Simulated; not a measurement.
# BaTiO3 (P1): a series of runs, part 2 of 2

Earlier steps stand in the parts before.

## (4) Relaxation of cell and atoms, PBEsol+U

Contents of input.yaml:

```yaml
crystal:
  lattice:
    - [-3.80268156, -0.05658243, -0.02181512]
    - [-0.02191438, -0.03167986, -4.13033488]
    - [-0.11316485, -7.97351199, -0.06307272]
  atoms:
    - { symbol: Ba, position: [0.04486322, 0.90916552, 0.49511477] }
    - { symbol: Ba, position: [0.00814907, 0.9218096, 0.02441397] }
    - { symbol: Ti, position: [0.45719229, 0.52057169, 0.20538669] }
    - { symbol: Ti, position: [0.50231709, 0.47064326, 0.76225275] }
    - { symbol: O, position: [0.48144089, 0.03993233, 0.24039032] }
    - { symbol: O, position: [0.45628989, 0.07297889, 0.69356516] }
    - { symbol: O, position: [0.5380255, 0.54058565, 0.44980358] }
    - { symbol: O, position: [0.5290554, 0.55799572, 0.03050014] }
    - { symbol: O, position: [0.98202325, 0.45739828, 0.26038045] }
    - { symbol: O, position: [0.00064341, 0.50891906, 0.83819216] }
hamiltonian:
  xc: pbesol
  pseudopotentials: { kind: paw }
  hubbard: { sites: [{ species: Ti, l: d, u_eff: 5.0 }] }
kpoints:
  mp_grid: { grid: [7, 7, 4] }
scf:
  occupations: { method: fermi_dirac, width: 0.05 }
output:
  forces: true
  stress: true
  eigenvalues: true
relax:
  f_tol: 0.01
  max_steps: 40
  cell: { stress_tol: 0.05 }
```

Launch:

```sh
$ dft run input.yaml --threads 4 --pin off --max-ram 11264MiB --backend cpu --events-out ev --progress --plain --runs-dir out
```

Wall time 8.8 min (4 threads of Intel Xeon at 2.50GHz (Skylake/Cascade Lake), shared host); peak memory 1.1 GiB.

The run converged. Its results:

```
Free energy                            : -20046.2732 eV
Relaxed volume                         : 12.64 Å³/atom
Relaxed cell                           : a = 3.983 Å, b = 3.983 Å, c = 7.966 Å, α = 90.00°, β = 90.00°, γ = 90.00°
Space group after relaxing (to 0.05 Å) : Pm-3m (No. 221)
Energy gained by relaxing              : 1041.6 meV/atom
Ionic steps                            : 12
Pressure after relaxing                : 0.0 GPa
Band gap on the k mesh                 : 2.42 eV, indirect (least direct gap 2.53 eV)
```

Step by step:
| step | energy change (eV) | largest force (eV/Å) | volume (Å³) |
| --- | --- | --- | --- |
| 1 | 0.0000 | 27.1686 | 125.20 |
| 2 | -6.6843 | 10.9154 | 131.67 |
| 3 | -9.2687 | 3.3971 | 131.12 |
| 4 | -10.1090 | 1.4107 | 130.64 |
| 5 | -10.3959 | 0.0206 | 126.40 |
| 6 | -10.3977 | 0.0030 | 126.18 |
| 7 | -10.3976 | 0.0007 | 126.21 |
| 8 | -10.4155 | 0.0007 | 126.21 |
| 9 | -10.4158 | 0.0019 | 126.34 |
| 10 | -10.4163 | 0.0019 | 126.34 |
| 11 | -10.4162 | 0.0006 | 126.35 |
| 12 | -10.4163 | 0.0007 | 126.35 |

Final structure:
```
Ba Ti O
1.0
    -3.98273    0.00000    0.00005
    -0.00005   -0.00007   -3.98280
     0.00000   -7.96553    0.00015
Ba Ti O
2 2 6
Direct
  0.99999 0.99999 0.50000
  0.99999 0.00000 0.00000
  0.49997 0.50001 0.24999
  0.50000 0.49998 0.74999
  0.50001 0.99999 0.25000
  0.50000 0.00001 0.75001
  0.50001 0.50000 0.50001
  0.50001 0.50000 0.00001
  0.00002 0.50000 0.25000
  0.00000 0.50001 0.75001
```

Levels at points of the mesh, in eV from the valence-band top:
```tsv
k point	band 37	band 38	band 39	band 40	band 41	band 42	band 43	band 44
(0.00, 0.00, 0.00)	-0.74	-0.11	-0.11	-0.11	2.42	2.42	2.42	2.54
(0.00, 0.00, -0.50)	-0.45	-0.45	-0.45	-0.45	2.48	2.48	3.24	3.24
```

Eigenvalues of the final occupation matrices:
```
  site  spin  trace               eigenvalues
site 1     1   1.08  0.17 0.17 0.17 0.29 0.29
site 2     1   1.08  0.17 0.17 0.17 0.29 0.29
```

Caveat: the electronic state changed during the relaxation; odd divisions of the mesh miss points on the zone boundary, where band edges often lie, so the gap on the mesh can be too wide; the plane-wave basis is chosen anew once the cell has moved, so the energies of steps on either side of that aren't comparable; the pressure holds a Pulay correction of +0.6 GPa for the finite cutoff; spin-orbit coupling is left out, which moves the levels of the heavy elements; the PAW data sets come from PBE, with cores solved anew for the run's functional, which leaves a small shift of forces and pressure. A k mesh can miss the band edges.

## (5) Relaxation of cell and atoms, r2SCAN+D3(BJ)

input.yaml, as its differences from that of step 4:

```diff
@@ -17,5 +17,5 @@
 hamiltonian:
-  xc: pbesol
+  xc: r2scan
   pseudopotentials: { kind: paw }
-  hubbard: { sites: [{ species: Ti, l: d, u_eff: 5.0 }] }
+  dispersion: d3bj
 kpoints:
@@ -28,2 +28,6 @@
   eigenvalues: true
+  write_density: true
+  write_potential: true
+  elf: true
+  volumetric_format: npy
 relax:
```

Launch:

```sh
$ dft run input.yaml --threads 4 --pin off --max-ram 11264MiB --backend cpu --events-out ev --progress --plain --runs-dir out
```

It took 15 min on 4 threads of Intel Xeon at 2.50GHz (Skylake/Cascade Lake), shared host; peak memory 1.2 GiB.

Results (log left out):

| Quantity | Value |
| --- | --- |
| Free energy | -20368.9336 eV |
| Relaxed volume | 12.85 Å³/atom |
| Relaxed cell | a = 4.005 Å, b = 4.005 Å, c = 8.011 Å, α = 89.84°, β = 89.84°, γ = 89.84° |
| Space group after relaxing (to 0.05 Å) | R3m (No. 160) |
| Energy gained by relaxing | 1082.8 meV/atom |
| Ionic steps | 10 |
| Pressure after relaxing | 0.0 GPa |
| Largest force after relaxing | 0.004 eV/Å |
| Band gap on the k mesh | 2.82 eV, indirect (least direct gap 3.00 eV) |

Forces in eV/Å, atoms in the order of the input:
```
Ba   0.000 -0.004  0.000
Ba   0.000  0.004  0.000
Ti   0.000 -0.004  0.000
Ti   0.000  0.003  0.000
O    0.000  0.002  0.000
O    0.000 -0.001  0.000
O    0.000  0.002  0.000
O   -0.001 -0.002  0.000
O    0.000  0.002  0.000
O    0.000 -0.001  0.000
```

The path:
| step | energy change (eV) | largest force (eV/Å) | volume (Å³) |
| --- | --- | --- | --- |
| 1 | 0.0000 | 27.1825 | 125.20 |
| 2 | -6.9972 | 10.7370 | 131.67 |
| 3 | -9.7251 | 3.2666 | 131.41 |
| 4 | -10.6199 | 1.2962 | 131.45 |
| 5 | -10.8180 | 0.1217 | 128.57 |
| 6 | -10.8259 | 0.0578 | 128.71 |
| 7 | -10.8269 | 0.0021 | 128.54 |
| 8 | -10.8284 | 0.0015 | 128.54 |
| 9 | -10.8284 | 0.0040 | 128.50 |
| 10 | -10.8284 | 0.0041 | 128.50 |

Final structure:
```
Ba Ti O
1.0
    -4.00495   -0.00557   -0.00544
    -0.00597   -0.00583   -4.00510
    -0.01168   -8.01104   -0.01107
Ba Ti O
2 2 6
Cartesian
  0.0128 -3.9863 -3.9860
  0.0187 0.0187 -3.9804
  -1.9338 -1.9333 -1.9333
  -1.9396 -5.9390 -1.9388
  -2.0276 -2.0280 -0.0604
  -2.0335 -6.0333 -0.0659
  -2.0335 -4.0664 -2.0330
  -2.0276 -0.0608 -2.0274
  -4.0657 -2.0337 -2.0330
  -0.0666 -6.0335 -2.0332
```

Levels at points of the mesh, in eV from the valence-band top:
| k point | band 37 | band 38 | band 39 | band 40 | band 41 | band 42 | band 43 | band 44 |
| --- | --- | --- | --- | --- | --- | --- | --- | --- |
| (0.00, 0.00, 0.00) | -0.78 | -0.44 | -0.33 | -0.33 | 2.82 | 2.82 | 2.96 | 2.96 |
| (0.00, 0.00, -0.50) | -0.59 | -0.59 | -0.57 | -0.57 | 2.90 | 2.90 | 3.49 | 3.49 |

Caveat: odd divisions of the mesh miss points on the zone boundary, where band edges often lie, so the gap on the mesh can be too wide; the plane-wave basis is chosen anew once the cell has moved, so the energies of steps on either side of that aren't comparable; spin-orbit coupling is left out, which moves the levels of the heavy elements; the PAW data sets come from PBE, with cores solved anew for the run's functional, which leaves a small shift of forces and pressure; the dispersion damping was fitted for another functional or another form of the correction. r2SCAN opens gaps a little over a GGA but as a rule still falls short of measured ones.

## (6) The runs side by side

```tsv
task	level	U	cell	cutoff (eV)	hubbard projectors	double counting	gap on the mesh (eV)	pressure (GPa)	relaxed volume (Å³/atom)
relaxation of cell and atoms	PBE+D3(BJ)	-	relaxed	420	-	-	2.47	0.0	12.97
single point	PBE	-	as given	300	-	-	0.33	36.2	-
relaxation of cell and atoms	PBEsol+U	Ti d U = 5 eV	relaxed	420	ortho-atomic (the default)	fll (the default)	2.42	0.0	12.64
relaxation of cell and atoms	r2SCAN+D3(BJ)	-	relaxed	500	-	-	2.82	0.0	12.85
```

Alike in all rows: potentials or basis built-in PAW; no spin polarisation; k mesh 7 × 7 × 4; smearing fermi-dirac 0.05 eV.

Caveats: odd divisions of the mesh miss points on the zone boundary, where band edges often lie, so the gap on the mesh can be too wide; spin-orbit coupling is left out, which moves the levels of the heavy elements; the plane-wave basis is chosen anew once the cell has moved, so the energies of steps on either side of that aren't comparable (some runs); the PAW data sets come from PBE, with cores solved anew for the run's functional, which leaves a small shift of forces and pressure (some runs); the pressure on the cell as given is tens of GPa (some runs); the pressure holds a Pulay correction of +23.8 GPa for the finite cutoff (some runs); forces of over 1 eV/Å show positions far from the minimum, so gaps and moduli don't describe the material at rest (some runs).

Absolute energies hang on the potentials; compare differences alone.
